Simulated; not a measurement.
**GaN: the effect of functional**

Crystal: GaN.

```
CELL_PARAMETERS angstrom
3.11508 0.00000 0.00000
-1.55754 2.69774 0.00000
0.00000 0.00000 5.06054
ATOMIC_POSITIONS crystal
Ga 0.66667 0.33333 0.50000
Ga 0.33333 0.66667 0.00000
N 0.66667 0.33333 0.87500
N 0.33333 0.66667 0.37500
```

The cell isn't the ideal one: volume scaled by 0.94.

Alike in all runs:

| Item | Value |
| --- | --- |
| Program | unnamed code |
| Task | single point |
| Potentials or basis | all-electron LAPW, scalar-relativistic |
| Cutoff | 413 eV (chosen from the basis error) |
| Basis error allowed | 0.002 eV/atom |
| k mesh | 10 × 10 × 5 |
| Occupations | fermi-dirac, width 0.05 eV |
| Spin | no spin polarisation |

**Question.** One run gave: gap on the mesh 2.33 eV; pressure 14.7 GPa; largest force 0.15 eV/Å. Which functional did it use?
A. r2SCAN
B. LDA
C. PBEsol

**Answer.** C.

```tsv
functional	gap on the mesh (eV)	pressure (GPa)	largest force (eV/Å)
LDA	2.40	8.8	0.14
PBEsol	2.33	14.7	0.15
r2SCAN	2.84	15.4	0.16
```

Runs at the PBE level aren't shown here.

Wall time of the runs with 4 atoms in the input: PBEsol single point, 22 s; LDA single point, 23 s; r2SCAN single point, 27 s. They ran on 2 threads of Arm Neoverse V2. Each time covers all that its run computed. The hosts were shared with other jobs. The program was a development build.
